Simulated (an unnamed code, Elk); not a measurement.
Files that Elk wrote for KI, in atomic units. Computed with Elk 11.2.3 with local patches, DFT, PBE, all-electron APW+lo, Dirac cores, scalar-relativistic bands.

```
CELL_PARAMETERS angstrom
0.00000 3.52455 3.52455
3.52455 0.00000 3.52455
3.52455 3.52455 0.00000
ATOMIC_POSITIONS crystal
K 0.00000 0.00000 0.00000
I 0.50000 0.50000 0.50000
```

The cell is COD entry 9009735, as deposited and not checked against the literature; nothing was relaxed.

Numerical set-up: a Γ-centred 7×7×7 k mesh, Fermi–Dirac smearing of 0.0136 eV, R·Kmax = 8 on the mean sphere radius, lmax = 10, no spin polarisation; local orbitals for empty d or f shells were added to the species files; the unnamed code's LAPW agrees with Elk's plain run of this crystal within 0.15 eV in the gap (where the two part, Elk's levels and gaps are left out).

LINENGY.OUT

```
Species : 1 (K), atom : 1
 APW functions :
  l = 0, energy derivative = 0 :   0.1500000000    
  l = 1, energy derivative = 0 :   0.1500000000    
  l = 2, energy derivative = 0 :   0.1500000000    
  l = 3, energy derivative = 0 :   0.1500000000    
  l = 4, energy derivative = 0 :   0.1500000000    
  l = 5, energy derivative = 0 :   0.1500000000    
  l = 6, energy derivative = 0 :   0.1500000000    
  l = 7, energy derivative = 0 :   0.1500000000    
  l = 8, energy derivative = 0 :   0.1500000000    
  l = 9, energy derivative = 0 :   0.1500000000    
  l = 10, energy derivative = 0 :   0.1500000000    
 local-orbital functions :
  l.o. = 1, l = 0, energy derivative = 0 :   0.1500000000    
  l.o. = 1, l = 0, energy derivative = 1 :   0.1500000000    
  l.o. = 2, l = 1, energy derivative = 0 :   0.1500000000    
  l.o. = 2, l = 1, energy derivative = 1 :   0.1500000000    
  l.o. = 3, l = 0, energy derivative = 0 :   0.1500000000    
  l.o. = 3, l = 0, energy derivative = 0 :   -1.025671505    
  l.o. = 4, l = 1, energy derivative = 0 :   0.1500000000    
  l.o. = 4, l = 1, energy derivative = 0 :  -0.3929919412    
  l.o. = 5, l = 2, energy derivative = 0 :   0.3000000000    
  l.o. = 5, l = 2, energy derivative = 1 :   0.3000000000    
  l.o. = 6, l = 2, energy derivative = 0 :   0.3000000000    
  l.o. = 6, l = 2, energy derivative = 1 :   0.3000000000    
  l.o. = 6, l = 2, energy derivative = 2 :   0.3000000000    
Species : 2 (I), atom : 1
 APW functions :
  l = 0, energy derivative = 0 :   0.1500000000    
  l = 1, energy derivative = 0 :   0.1500000000    
  l = 2, energy derivative = 0 :   0.1500000000    
  l = 3, energy derivative = 0 :   0.1500000000    
  l = 4, energy derivative = 0 :   0.1500000000    
  l = 5, energy derivative = 0 :   0.1500000000    
  l = 6, energy derivative = 0 :   0.1500000000    
  l = 7, energy derivative = 0 :   0.1500000000    
  l = 8, energy derivative = 0 :   0.1500000000    
  l = 9, energy derivative = 0 :   0.1500000000    
  l = 10, energy derivative = 0 :   0.1500000000    
 local-orbital functions :
  l.o. = 1, l = 0, energy derivative = 0 :   0.1500000000    
  l.o. = 1, l = 0, energy derivative = 1 :   0.1500000000    
  l.o. = 2, l = 1, energy derivative = 0 :   0.1500000000    
  l.o. = 2, l = 1, energy derivative = 1 :   0.1500000000    
  l.o. = 3, l = 2, energy derivative = 0 :   0.1500000000    
  l.o. = 3, l = 2, energy derivative = 1 :   0.1500000000    
  l.o. = 4, l = 2, energy derivative = 0 :   0.1500000000    
  l.o. = 4, l = 2, energy derivative = 0 :   -1.559125877    
  l.o. = 5, l = 0, energy derivative = 0 :   0.1500000000    
  l.o. = 5, l = 0, energy derivative = 0 :  -0.2448321331
```

EVALCORE.OUT

```
Species :    1 (K), atom :    1
 n =  1, l =  0, k =  1 :   -129.1593343    
 n =  2, l =  0, k =  1 :   -12.71958867    
 n =  2, l =  1, k =  1 :   -10.09722607    
 n =  2, l =  1, k =  2 :   -9.990938347    
Species :    2 (I), atom :    1
 n =  1, l =  0, k =  1 :   -1211.013281    
 n =  2, l =  0, k =  1 :   -186.8035619    
 n =  2, l =  1, k =  1 :   -175.2437932    
 n =  2, l =  1, k =  2 :   -164.2651880    
 n =  3, l =  0, k =  1 :   -37.47664823    
 n =  3, l =  1, k =  1 :   -32.69885452    
 n =  3, l =  1, k =  2 :   -30.63271924    
 n =  3, l =  2, k =  2 :   -22.21871326    
 n =  3, l =  2, k =  3 :   -21.78425537    
 n =  4, l =  0, k =  1 :   -6.344131459    
 n =  4, l =  1, k =  1 :   -4.677180378    
 n =  4, l =  1, k =  2 :   -4.274978469
```

Q: The reference level, the valence-band top, lies at 0.01153 Ha. How far below it, in eV, is the 2p3/2 level of the first atom?

A: 272.18 eV.

Wall times with 2 atoms in the input: unnamed code, 5.5 s on one thread (processor not recorded). Some hosts were shared, so the times are rough. The unnamed code was a development build.
